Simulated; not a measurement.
## KNbS₂

System: KNbS₂, a measured crystal structure (space group P6_3/mmc); the cell holds 8 atoms. Source: COD entry 1538425; the sample's temperature and pressure aren't taken into account, and it need not be the stable phase.

```
CELL_PARAMETERS angstrom
3.34500 0.00000 0.00000
-1.67250 2.89685 0.00000
0.00000 0.00000 16.22000
ATOMIC_POSITIONS crystal
S 0.33333 0.66667 0.15300
S 0.66667 0.33333 0.65300
S 0.33333 0.66667 0.34700
S 0.66667 0.33333 0.84700
K 0.00000 0.00000 0.00000
K 0.00000 0.00000 0.50000
Nb 0.00000 0.00000 0.25000
Nb 0.00000 0.00000 0.75000
```

Site labels below count the atoms in this order, from 1.

The calculation used a development build ahead of 0.2.0, DFT, PBEsol+U, PAW, plane waves, scalar-relativistic.

* Hubbard term (Dudarev form): U − J = 3.6 eV on Nb d, on Löwdin-orthonormalised all-electron atomic orbitals
* Plane-wave cutoff: 420 eV
* k-point mesh: 7×7×2 (Γ-centred)
* Occupations: Fermi–Dirac smearing, 0.05 eV
* Valence electrons: 68

“Lowest” means lowest among the runs made in this cell.

The cell was converged 15 times from various starts and settings. Describe the lowest state found.

Non-magnetic, a gap of 1.10 eV on the k-mesh.

Time and hardware: the run behind this (8 atoms in its input) took 34 s of wall time on 2 threads (processor not recorded).
